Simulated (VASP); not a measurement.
# SnS2 (Berndtite-2T) (P-3m1) in VASP: a series of runs

One crystal, SnS2 (Berndtite-2T), is run at these levels: PBE; tasks: single point.

All numbers are computed with VASP 6.6.1; they aren't measurements. Logs are shortened: lines on timing, memory, paths and dates and some standing lists are left out, and cuts for length are marked.

**1. The structure**

Symmetry: P-3m1, No. 164, trigonal system. The conventional cell has a = 3.639 Å, b = 3.639 Å, c = 5.868 Å, α = 90.00°, β = 90.00°, γ = 120.00°. Around Sn (site symmetry -3m) lie 6 S at 2.56 Å. Around S (site symmetry 3m) lie 3 Sn at 2.56 Å.

**2. Single point, PBE, spin-orbit coupling, no magnetisation**

INCAR reads:

```
SYSTEM = SnS2
ALGO     = Normal         ! electronic algorithm
EDIFF    = 1E-7           ! SCF threshold, eV
ENCUT    = 460            ! plane-wave cutoff, eV
GGA      = PE             ! functional
GGA_COMPAT= .FALSE.      
ISIF     = 2              ! what is computed and relaxed
ISMEAR   = 0              ! smearing method
LASPH    = .TRUE.         ! aspherical terms in the spheres
LCHARG   = .FALSE.        ! write CHGCAR
LORBIT   = 11             ! projections on sites
LREAL    = .FALSE.        ! projectors in reciprocal space
LSORBIT  = .TRUE.         ! spin-orbit coupling
LWAVE    = .FALSE.        ! write WAVECAR
MAGMOM   = 0 0 0 0 0 0 0 0 0 ! initial moments
NBANDS   = 42             ! bands
NELM     = 100            ! most SCF steps
PREC     = Accurate       ! precision mode
SIGMA    = 0.02           ! smearing width, eV
```

KPOINTS reads:

```
k-points
0
G
  4 4 2
  0 0 0
```

POSCAR reads:

```
SnS2
1.0
    3.6390000000      0.0000000000      0.0000000000
   -1.8195000000      3.1514664444      0.0000000000
    0.0000000000      0.0000000000      5.8680000000
Sn S
1 2
Direct
    0.0000000000      0.0000000000      0.0000000000
    0.6666666667      0.3333333333      0.7500000000
    0.3333333333      0.6666666667      0.2500000000
```

Potentials or basis: VASP PAW PBE potentials, release 64 (Sn_d, S).

Command:

```sh
$ cat potpaw_PBE.64/Sn_d/POTCAR potpaw_PBE.64/S/POTCAR > POTCAR
$ mpirun -np 1 vasp_ncl > vasp.out
```

OUTCAR:

```text
SYSTEM = SnS2
   EDIFF = 1E-7
   ENCUT = 460
   GGA = PE
   ISIF = 2
   ISMEAR = 0
   LASPH = .TRUE.
   LORBIT = 11
   LREAL = .FALSE.
   LSORBIT = .TRUE.
   NELM = 100
   PREC = Accurate

 Found      8 irreducible k-points:

 Following reciprocal coordinates:
            Coordinates               Weight
  0.000000  0.000000  0.000000      1.000000
  0.250000  0.000000  0.000000      6.000000
  0.500000  0.000000  0.000000      3.000000
  0.250000  0.250000  0.000000      6.000000
  0.000000  0.000000  0.500000      1.000000
  0.250000  0.000000  0.500000      6.000000
   k-points           NKPTS =      8   k-points in BZ     NKDIM =      8   number of bands    NBANDS=     42
   number of dos      NEDOS =    301   number of ions     NIONS =      3
   total plane-waves  NPLWV =  32928
   dimension x,y,z NGX =    28 NGY =   28 NGZ =   42
   dimension x,y,z NGXF=    56 NGYF=   56 NGZF=   84
   ions per type =               1   2
   NGX,Y,Z   is equivalent  to a cutoff of  12.79, 12.79, 11.90 a.u.
   NGXF,Y,Z  is equivalent  to a cutoff of  25.58, 25.58, 23.80 a.u.
 SYSTEM =  SnS2
   PREC   = accura    normal or accurate (medium, high low for compatibility)
   ISTART =      0    job   : 0-new  1-cont  2-samecut
   ICHARG =      2    charge: 1-file 2-atom 10-const
   ISPIN  =      1    spin polarized calculation?
   LNONCOLLINEAR =      T non collinear calculations
   LSORBIT =      T    spin-orbit coupling
   LASPH  =      T    aspherical Exc in radial PAW
   ENCUT  =  460.0 eV  33.81 Ry    5.81 a.u.   6.36  6.36 10.26*2*pi/ulx,y,z
   NELM   =    100;   NELMIN=  2; NELMDL= -5     # of ELM steps
   EDIFF  = 0.1E-06   stopping-criterion for ELM
   LREAL  =      F    real-space projection
   EDIFFG = 0.1E-05   stopping-criterion for IOM
   NSW    =      0    number of steps for IOM
   IBRION =     -1    ionic relax: 0-MD 1-quasi-New 2-CG
   NFREE  =      0    steps in history (QN), initial steepest desc. (CG)
   ISIF   =      2    stress and relaxation
   ISYM   =      2    0-nonsym 1-usesym 2-fastsym
   POTIM  = 0.5000    time-step for ionic-motion
   TEBEG  =    0.0;   TEEND  =   0.0 temperature during run
   PSTRESS=    0.0 pullay stress
   NELECT =      26.0000    total number of electrons
   NUPDOWN=      -1.0000    fix difference up-down
   EMIN   =  10.00;   EMAX   =-10.00  energy-range for DOS
   EFERMI =   0.00;   METHOD = LEGACY
   ISMEAR =     0;   SIGMA  =   0.02  broadening in eV -4-tet -1-fermi 0-gaus
   EFERMI_NEDOS =   21; number of points for ismear=-14 and -15
   IALGO  =     38    algorithm
   IMIX   =      4    mixing-type and parameters
     AMIX     =   0.40;   BMIX     =  1.00
     AMIX_MAG =   1.60;   BMIX_MAG =  1.00
  volume/ion in A,a.u.               =      22.43       151.38
  Fermi-wavevector in a.u.,A,eV,Ry     =   1.192352  2.253218 19.343434  1.421702
  Thomas-Fermi vector in A             =   2.328392
   LORBIT       =     11    0 simple, 1 ext, 2 COOP (PROOUT), +10 PAW based schemes
   GGA     = PE    functional components
   LHFCALC =     F    Hartree Fock is set to
   AEXX    =    0.0000 exact exchange contribution
   IVDW    =     0    specifies the selected vdW correction
   LEPSILON=     F    determine dielectric tensor
   LRPA    =     F    only Hartree local field effects (RPA)
 Gauss-broadening in eV      SIGMA  =   0.02
  energy-cutoff  :      460.00
  volume of cell :       67.30
 maximum number of plane-waves:      3040
 NGX is ok and might be reduce to    28
   NGX = 13   NGY = 13   NGZ = 21

 number of electron      26.0000001 magnetization      -0.0000000      0.0000000     -0.0000000

 number of electron      26.0000001 magnetization       0.0000000      0.0000000      0.0000000

 number of electron      26.0000001 magnetization      -0.0000000     -0.0000000     -0.0000000

 number of electron      26.0000001 magnetization       0.0000000     -0.0000000      0.0000000

 Free energy of the ion-electron system (eV)
  ---------------------------------------------------
  ext. energy  EPLUGINS =         0.00000000
  ---------------------------------------------------
  free energy    TOTEN  =       -13.11714718 eV

  energy without entropy =      -13.11714718  energy(sigma->0) =      -13.11714718

 E-fermi :   4.9456     XC(G=0):  -9.6536

 val. band max:        4.8161779804   @ k =   0.0000   0.0000   0.0000
 cond. band min:       6.3232130088   @ k =   0.5000   0.0000   0.5000
 fundamental gap:      1.5070350284
 Fermi energy:         4.9455886487

 k-point     1 :       0.0000    0.0000    0.0000
  band No.  band energies     occupation
      1     -16.7384      1.00000
      2     -16.7384      1.00000
      3     -16.7136      1.00000
      4     -16.7136      1.00000
      5     -15.7261      1.00000
      6     -15.7261      1.00000
[... 30 lines left out ...]
     37      14.3568      0.00000
     38      14.3568      0.00000

 k-point     2 :       0.2500    0.0000    0.0000
  band No.  band energies     occupation
      1     -16.7358      1.00000
      2     -16.7358      1.00000
      3     -16.7156      1.00000
      4     -16.7156      1.00000
      5     -15.7271      1.00000
      6     -15.7271      1.00000
[... 30 lines left out ...]
     37      13.5977      0.00000
     38      13.5977      0.00000

 k-point     3 :       0.5000    0.0000    0.0000
  band No.  band energies     occupation
      1     -16.7413      1.00000
      2     -16.7413      1.00000
      3     -16.7129      1.00000
      4     -16.7129      1.00000
      5     -15.7434      1.00000
      6     -15.7434      1.00000
[... 30 lines left out ...]
     37      15.2865      0.00000
     38      15.2865      0.00000

 k-point     4 :       0.2500    0.2500    0.0000
  band No.  band energies     occupation
      1     -16.7328      1.00000
      2     -16.7328      1.00000
      3     -16.7186      1.00000
      4     -16.7186      1.00000
      5     -15.7301      1.00000
      6     -15.7301      1.00000
[... 30 lines left out ...]
     37      12.6918      0.00000
     38      12.6918      0.00000

 k-point     5 :       0.0000    0.0000    0.5000
  band No.  band energies     occupation
      1     -16.7384      1.00000
      2     -16.7384      1.00000
      3     -16.7135      1.00000
      4     -16.7135      1.00000
      5     -15.7260      1.00000
      6     -15.7260      1.00000
[... 30 lines left out ...]
     37      13.7905      0.00000
     38      13.7905      0.00000

 k-point     6 :       0.2500    0.0000    0.5000
  band No.  band energies     occupation
      1     -16.7358      1.00000
      2     -16.7358      1.00000
      3     -16.7156      1.00000
      4     -16.7156      1.00000
      5     -15.7272      1.00000
      6     -15.7272      1.00000
[... 30 lines left out ...]
     37      13.8617      0.00000
     38      13.8617      0.00000

 [... further k-points ...]

 [bands above 38 left out]

------------------------ aborting loop because EDIFF is reached ----------------------------------------

  FORCE on cell =-STRESS in cart. coord.  units (eV):
  Direction    XX          YY          ZZ          XY          YZ          ZX
  --------------------------------------------------------------------------------------
  -------------------------------------------------------------------------------------
  Total        2.0630668      2.0630668      1.4428435      0.0000000      0.0000000      0.0000000
  in kB       49.1178129     49.1178129     34.3514412      0.0000000      0.0000000      0.0000000
  external PRESSURE =      44.1956890 kB  Pullay stress =       0.0000000 kB

 VOLUME and BASIS-vectors are now :
 -----------------------------------------------------------------------------
  energy-cutoff  :      460.00
  volume of cell :       67.30
      direct lattice vectors                 reciprocal lattice vectors
     3.639000000  0.000000000  0.000000000     0.274800769  0.158656298  0.000000000
    -1.819500000  3.151466444  0.000000000     0.000000000  0.317312596  0.000000000
     0.000000000  0.000000000  5.868000000     0.000000000  0.000000000  0.170415815

 POSITION                                       TOTAL-FORCE (eV/Angst)
 -----------------------------------------------------------------------------------
      0.00000      0.00000      0.00000        -0.000000      0.000000      0.000000
      1.81950      1.05049      4.40100        -0.000000      0.000000     -0.212125
     -0.00000      2.10098      1.46700         0.000000     -0.000000      0.212125
 -----------------------------------------------------------------------------------
    total drift:                               -0.000000     -0.000000     -0.000000

  FREE ENERGIE OF THE ION-ELECTRON SYSTEM (eV)
  ---------------------------------------------------
  free  energy   TOTEN  =       -13.1171471750 eV

  energy  without entropy=      -13.1171471750  energy(sigma->0) =      -13.11714718

 Spin-Orbit-Coupling matrix elements

 Ion:    1  E_soc:     -0.0863874
 l=   1
     0.0000000    -0.0083811    -0.0084831
    -0.0083811     0.0000000    -0.0083811
    -0.0084831    -0.0083811     0.0000000
 l=   2
     0.0000000    -0.0011912     0.0000000    -0.0011912    -0.0048102
    -0.0011912     0.0000000    -0.0035975    -0.0011784    -0.0011912
     0.0000000    -0.0035975     0.0000000    -0.0035975     0.0000000
    -0.0011912    -0.0011784    -0.0035975     0.0000000    -0.0011912
    -0.0048102    -0.0011912     0.0000000    -0.0011912     0.0000000
 l=   3
     0.0000000     0.0000000     0.0000000     0.0000000     0.0000000     0.0000000     0.0000000
     0.0000000     0.0000000     0.0000000     0.0000000     0.0000000     0.0000000     0.0000000
     0.0000000     0.0000000     0.0000000     0.0000000     0.0000000     0.0000000     0.0000000
     0.0000000     0.0000000     0.0000000     0.0000000     0.0000000     0.0000000     0.0000000
     0.0000000     0.0000000     0.0000000     0.0000000     0.0000000     0.0000000     0.0000000
     0.0000000     0.0000000     0.0000000     0.0000000     0.0000000     0.0000000     0.0000000
     0.0000000     0.0000000     0.0000000     0.0000000     0.0000000     0.0000000     0.0000000

 Ion:    2  E_soc:     -0.0021316
 l=   1
     0.0000000    -0.0003551    -0.0003555
    -0.0003551     0.0000000    -0.0003551
    -0.0003555    -0.0003551     0.0000000
 l=   2
     0.0000000     0.0000000     0.0000000     0.0000000     0.0000000
     0.0000000     0.0000000     0.0000000     0.0000000     0.0000000
     0.0000000     0.0000000     0.0000000     0.0000000     0.0000000
     0.0000000     0.0000000     0.0000000     0.0000000     0.0000000
     0.0000000     0.0000000     0.0000000     0.0000000     0.0000000
 l=   3
     0.0000000     0.0000000     0.0000000     0.0000000     0.0000000     0.0000000     0.0000000
     0.0000000     0.0000000     0.0000000     0.0000000     0.0000000     0.0000000     0.0000000
     0.0000000     0.0000000     0.0000000     0.0000000     0.0000000     0.0000000     0.0000000
     0.0000000     0.0000000     0.0000000     0.0000000     0.0000000     0.0000000     0.0000000
     0.0000000     0.0000000     0.0000000     0.0000000     0.0000000     0.0000000     0.0000000
     0.0000000     0.0000000     0.0000000     0.0000000     0.0000000     0.0000000     0.0000000
     0.0000000     0.0000000     0.0000000     0.0000000     0.0000000     0.0000000     0.0000000

 Ion:    3  E_soc:     -0.0021316
 l=   1
     0.0000000    -0.0003551    -0.0003555
    -0.0003551     0.0000000    -0.0003551
    -0.0003555    -0.0003551     0.0000000
 l=   2
     0.0000000     0.0000000     0.0000000     0.0000000     0.0000000
     0.0000000     0.0000000     0.0000000     0.0000000     0.0000000
     0.0000000     0.0000000     0.0000000     0.0000000     0.0000000
     0.0000000     0.0000000     0.0000000     0.0000000     0.0000000
     0.0000000     0.0000000     0.0000000     0.0000000     0.0000000
 l=   3
     0.0000000     0.0000000     0.0000000     0.0000000     0.0000000     0.0000000     0.0000000
     0.0000000     0.0000000     0.0000000     0.0000000     0.0000000     0.0000000     0.0000000
     0.0000000     0.0000000     0.0000000     0.0000000     0.0000000     0.0000000     0.0000000
     0.0000000     0.0000000     0.0000000     0.0000000     0.0000000     0.0000000     0.0000000
     0.0000000     0.0000000     0.0000000     0.0000000     0.0000000     0.0000000     0.0000000
     0.0000000     0.0000000     0.0000000     0.0000000     0.0000000     0.0000000     0.0000000
     0.0000000     0.0000000     0.0000000     0.0000000     0.0000000     0.0000000     0.0000000

 total charge

# of ion       s       p       d       tot
------------------------------------------
    1        1.016   1.057  10.153  12.226
    2        1.363   2.352   0.000   3.715
    3        1.363   2.352   0.000   3.715
--------------------------------------------------
tot          3.742   5.761  10.153  19.656

 magnetization (x)

# of ion       s       p       d       tot
------------------------------------------
    1        0.000   0.000   0.000   0.000
    2        0.000   0.000   0.000   0.000
    3        0.000   0.000   0.000   0.000
--------------------------------------------------
tot          0.000   0.000   0.000   0.000

 magnetization (y)

# of ion       s       p       d       tot
------------------------------------------
    1        0.000   0.000   0.000   0.000
    2        0.000  -0.000   0.000  -0.000
    3        0.000   0.000   0.000   0.000
--------------------------------------------------
tot          0.000   0.000   0.000   0.000

 magnetization (z)

# of ion       s       p       d       tot
------------------------------------------
    1       -0.000   0.000   0.000  -0.000
    2        0.000   0.000   0.000   0.000
    3        0.000   0.000   0.000   0.000
--------------------------------------------------
tot         -0.000   0.000   0.000  -0.000
```

Run time: 38 s. Hardware: 1 thread of AMD EPYC 9R45 (Zen 5), shared host; peak memory 0.27 GiB.

These settings aren't checked as converged: the numbers below hold their error.

What came out:

| Quantity | Value |
| --- | --- |
| Free energy | -13.1171 eV |
| Pressure | 4.4 GPa |
| Largest force | 0.212 eV/Å |
| Valence electrons inside the program's atomic spheres | Sn 12.23; S 3.71 |

Caveat: the k mesh is coarse (spacing up to 0.54 Å⁻¹), so the values aren't converged; this functional lacks dispersion, which binds the layers, so the pressure and a relaxed spacing across them are unreliable.

**3. Single point, PBE, spin-orbit coupling, no magnetisation**

INCAR, as its differences from that of step 2:

```diff
@@ -3,3 +3,3 @@
 EDIFF    = 1E-7           ! SCF threshold, eV
-ENCUT    = 460            ! plane-wave cutoff, eV
+ENCUT    = 340            ! plane-wave cutoff, eV
 GGA      = PE             ! functional
```

KPOINTS reads:

```
k-points
0
G
  5 5 3
  0 0 0
```

POSCAR is that of step 2.

Potentials or basis: VASP PAW PBE potentials, release 64 (Sn_d, S).

Command:

```sh
$ cat potpaw_PBE.64/Sn_d/POTCAR potpaw_PBE.64/S/POTCAR > POTCAR
$ mpirun -np 1 vasp_ncl > vasp.out
```

It took 28 s on 1 thread of AMD EPYC 9R45 (Zen 5), shared host; peak memory 0.2 GiB.

The run converged, but some of its settings lie outside the range that counts as converged, so its numbers aren't taken as properties of the crystal.

What came out:

* Free energy: -13.1584 eV
* Pressure: 4.1 GPa
* Largest force: 0.217 eV/Å
* Valence electrons inside the program's atomic spheres: Sn 12.23; S 3.71

Caveat: the k mesh is coarse (spacing up to 0.40 Å⁻¹), so the values aren't converged; this functional lacks dispersion, which binds the layers, so the pressure and a relaxed spacing across them are unreliable.

**4. Single point, PBE, spin-orbit coupling, no magnetisation**

INCAR, as its differences from that of step 3:

```diff
@@ -3,3 +3,3 @@
 EDIFF    = 1E-7           ! SCF threshold, eV
-ENCUT    = 340            ! plane-wave cutoff, eV
+ENCUT    = 400            ! plane-wave cutoff, eV
 GGA      = PE             ! functional
```

KPOINTS is that of step 3.

POSCAR is that of step 3.

Command:

```sh
$ cat potpaw_PBE.64/Sn_d/POTCAR potpaw_PBE.64/S/POTCAR > POTCAR
$ mpirun -np 1 vasp_ncl > vasp.out
```

Wall time 32 s (1 thread of AMD EPYC 9R45 (Zen 5), shared host); peak memory 0.22 GiB.

The run converged, but some of its settings lie outside the range that counts as converged, so its numbers aren't taken as properties of the crystal.

What came out:

- Free energy: -13.1616 eV
- Pressure: 4.2 GPa
- Largest force: 0.215 eV/Å
- Valence electrons inside the program's atomic spheres: Sn 12.23; S 3.71

Caveat: the k mesh is coarse (spacing up to 0.40 Å⁻¹), so the values aren't converged; this functional lacks dispersion, which binds the layers, so the pressure and a relaxed spacing across them are unreliable.

**5. The reference run**

An earlier run on the cell as given: functional PBEsol; potentials or basis VASP PAW PBE potentials, release 64 (Sn_d, S); cutoff 520 eV; k mesh 8 × 8 × 5; occupations fermi-dirac, width 0.05 eV; no spin polarisation.

- Pressure: 1.1 GPa
- Largest force: 0.099 eV/Å
- Band gap on the k mesh: 1.39 eV, indirect (least direct gap 1.87 eV)
